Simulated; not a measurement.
# K$_{4}$ZnBi$_{2}$: pressure against volume

A database entry relaxed whole under r2SCAN (C222_1):

```xyz
14
Lattice="3.1308 -5.2921 0.0000 3.1308 5.2921 0.0000 0.0000 0.0000 17.3633" Properties=species:S:1:pos:R:3 pbc="T T T"
K     3.7467    3.5515    6.8993
K     2.5149   -3.5515   15.5810
K     3.7467   -3.5515   10.4640
K     2.5149    3.5515    1.7824
K     3.8164    0.0000    8.6817
K     2.4452    0.0000    0.0000
K     3.1308    0.0306    4.3408
K     3.1308   -0.0306   13.0225
Zn    3.1308   -3.5337    4.3408
Zn    3.1308    3.5337   13.0225
Bi    3.7947   -3.4602    6.8053
Bi    2.4670    3.4602   15.4869
Bi    3.7947    3.4602   10.5581
Bi    2.4670   -3.4602    1.8764
```

The cell was scaled uniformly, its shape held, and the atoms relaxed at each volume with plane-wave PAW DFT (r2SCAN, 500 eV, 6×6×2 Γ-centred mesh, fermi-dirac occupations of width 0.020 eV; no spin, no spin-orbit coupling). One row is withheld.

```tsv
volume (Å³/atom)	energy over the lowest (meV/atom)	pressure (GPa)
38.632	6.5	0.90
39.454	2.7	0.56
40.276	?	?
41.098	0.0	-0.01
41.920	0.7	-0.27
42.742	2.6	-0.48
43.564	5.6	-0.69
```

Q: Fit the pressures of the other rows to the third-order Birch-Murnaghan form.

A: With f = [(V₀/V)^(2/3) − 1]/2 and P = 3B₀f(1 + 2f)^(5/2)[1 + 3(B₀′ − 4)f/2], least squares gives V₀ = 41.05 Å³ an atom, B₀ = 13.1 GPa and B₀′ = 4.1; the rows miss the fit by less than 0.01 GPa. The slope of the energies differs from these pressures by less than 0.05 GPa.

Q: What does the withheld row hold?

A: The fit gives 0.26 GPa at 40.276 Å³; the run gave 0.27 GPa and 0.6 meV an atom.

Caveats: the shape of the cell was held, so B₀ is an upper bound where the axes differ in stiffness; 0 K, fixed nuclei; the symmetry was kept, and this need not be the phase that is stable at 0 K; one mesh for all volumes; pressure is positive in compression.

Cost: 8 timed runs behind this (inputs of 14 atoms) needed 75 s to 3 min of wall time each (median 2.2 min), on 4 threads of AMD EPYC 9R45 (Zen 5). Launch command: `dft run input.yaml --threads 4 --pin off --max-ram 10240MiB --backend cpu --events-out ev --progress --plain --runs-dir out`. The hosts were shared with other jobs. The program was a development build.
